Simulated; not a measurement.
**HgTe: one input, then a changed one**

The cell is COD entry 1539232, as deposited and not checked against the literature; nothing was relaxed.

First run: DFT, PBE, all-electron LAPW, non-relativistic.

Command: `dft run input.yaml --threads 1 --pin off --max-ram 2048MiB --backend cpu --events-out ev --progress --plain --runs-dir out` The run took 49 s on 1 thread of Arm Neoverse V2, with other jobs on the host, peak memory 0.38 GiB.

```yaml
crystal:
  lattice:
    - [0.0, 3.2235, 3.2235]
    - [3.2235, 0.0, 3.2235]
    - [3.2235, 3.2235, 0.0]
  atoms:
    - { symbol: Hg, position: [0.0, 0.0, 0.0] }
    - { symbol: Te, position: [0.75, 0.75, 0.75] }
kpoints:
  mp_grid: { grid: [9, 9, 9] }
  band_path:
    path:
      - [0.0, 0.0, 0.0]
      - [-0.5, -0.5, 0.0]
      - [-0.375, -0.375, 0.25]
      - [-0.375, 0.0, 0.375]
      - [0.0, 0.0, 0.0]
      - [0.0, 0.0, 0.5]
      - [-0.5, -0.25, 0.25]
      - [-0.5, -0.5, 0.0]
    npoints: 5
scf:
  occupations: { method: fermi_dirac, width: 0.05 }
hamiltonian:
  xc: pbe
  pseudopotentials:
    kind: all_electron
    lapw: { basis_error: 0.0005 }
    relativity: none
output:
  forces: true
  stress: true
  eigenvalues: true
```

Result: converged; pressure 9.86 GPa; gap on the k mesh 1.75 eV (the mesh can miss the band edges); 7 SCF iterations.

No spin–orbit coupling, which matters for the heavy atoms here.

The input is then changed:

```diff
@@ -8,5 +8,5 @@
     - { symbol: Te, position: [0.75, 0.75, 0.75] }
 kpoints:
-  mp_grid: { grid: [9, 9, 9] }
+  mp_grid: { grid: [3, 3, 3] }
   band_path:
     path:
```

Q: Predict the outcome of the changed run.

A: It converged; energy at zero smearing +103.7 meV/atom from the first run; pressure 10.68 GPa; gap on the k mesh 1.73 eV (the mesh can miss the band edges); 7 SCF iterations.

The results part of its log:

```
SCF 1 converged in 7 iterations: F = -681010.615864 eV  dr2 = 6.57e-8
NSCF: frozen V_eff on 36 k-points
SCF converged after 7 iterations
Free energy (F): -681010.615864 eV
Harris-Foulkes:  -681010.615864 eV  (|F-HF|=1.85e-7)
Internal energy: -681010.615864 eV  (E = F + TS)
E sigma→0 (E₀):  -681010.615864 eV
Fermi energy:    12.241878 eV
--- Per-component energies (eV) ---
  E_band       = -6198.690596
  E_kinetic    = 680834.608725
  E_xc         = -14148.602750
  E_electrostatic = -1347696.621839  (all electrons and nuclei)
  E_smearing   = -0.000000  (= −TS)
  E_closure    = 0.000000  (closes the sum)
  E_atoms      = -681006.090109  (free atoms, spherical and without spin; not in F)
  Σ components = -681010.615864   (vs F -681010.615864, Δ=0.00e0)
  Basis errors (estimates in eV, not in F): energy 2.2e-4 per atom: plane waves 2.0e-4 (1.2e-4 summed), levels above the bands 2.7e-76, relativity 0.0e0, radial functions 2.2e-5, core shells 4.2e-8; eigenvalues (radial functions only) 6.0e-7; not estimated: angular momenta, meshes, grids; target (lapw.basis_error) 5.0e-4; muffin-tin radii Te 1.377 Å, Hg 1.414 Å
--- Forces (eV/Å), atoms counted from 1 ---
  atom   1  Hg     0.00000000    -0.00000000     0.00000000
  atom   2  Te    -0.00000000    -0.00000000     0.00000000
  max |Σ_I F_I| component: 1.85e-17 eV/Å
--- Stress (GPa, compression-positive) ---
       10.681999       0.000000      -0.000000
        0.000000      10.681999       0.000000
       -0.000000       0.000000      10.681999
  P = ⅓ Tr σ = 10.6820 GPa (106.820 kbar)
--- Band table (eV) ---
  k-point 0: bands = ["-339.2680", "-339.2680", "-339.2656", "-339.2656", "-339.2656", "-135.0878", "-96.3696", "-96.3696", "-96.3696", "-96.3682", "-96.3682", "-96.3682", "-96.3667", "-94.7828", "-94.7828", "-94.7828", "-78.0152", "-46.4104", "-46.4104", "-46.4104", "-26.7470", "-26.7470", "-26.7470", "-26.7352", "-26.7352", "0.6967", "2.3781", "2.3781", "2.3781", "2.7522", "2.7522", "11.3487", "11.3487", "11.3487", "13.0801", "15.7427", "15.7427", "15.7427", "19.2450", "20.5740", "20.5740"]
  k-point 1: bands = ["-339.2680", "-339.2680", "-339.2656", "-339.2656", "-339.2656", "-135.0878", "-96.3696", "-96.3696", "-96.3696", "-96.3682", "-96.3682", "-96.3682", "-96.3667", "-94.7828", "-94.7828", "-94.7828", "-78.0152", "-46.4106", "-46.4104", "-46.4104", "-26.7473", "-26.7469", "-26.7469", "-26.7351", "-26.7351", "0.8358", "2.4513", "2.4513", "2.7573", "2.7573", "3.0908", "7.7163", "10.6244", "10.6244", "13.8114", "16.3945", "16.3945", "17.5136", "19.3654", "19.9741", "19.9741"]
  k-point 2: bands = ["-339.2680", "-339.2680", "-339.2656", "-339.2656", "-339.2656", "-135.0878", "-96.3696", "-96.3696", "-96.3696", "-96.3682", "-96.3682", "-96.3682", "-96.3667", "-94.7828", "-94.7828", "-94.7828", "-78.0152", "-46.4106", "-46.4105", "-46.4105", "-26.7476", "-26.7468", "-26.7468", "-26.7353", "-26.7349", "0.8709", "2.5521", "2.5521", "2.6262", "2.7881", "3.2791", "8.0133", "9.6030", "9.6030", "14.0413", "14.6792", "18.7842", "18.7981", "18.7981", "21.0834", "23.5917"]
  k-point 3: bands = ["-339.2680", "-339.2680", "-339.2656", "-339.2656", "-339.2656", "-135.0878", "-96.3696", "-96.3696", "-96.3696", "-96.3682", "-96.3682", "-96.3682", "-96.3667", "-94.7828", "-94.7828", "-94.7828", "-78.0152", "-46.4106", "-46.4106", "-46.4105", "-26.7474", "-26.7471", "-26.7468", "-26.7351", "-26.7350", "0.8892", "2.5239", "2.5551", "2.7116", "2.7601", "3.8763", "7.1128", "8.4179", "9.8023", "14.5296", "16.4921", "17.9845", "18.3602", "19.0013", "20.1926", "23.1490"]
```
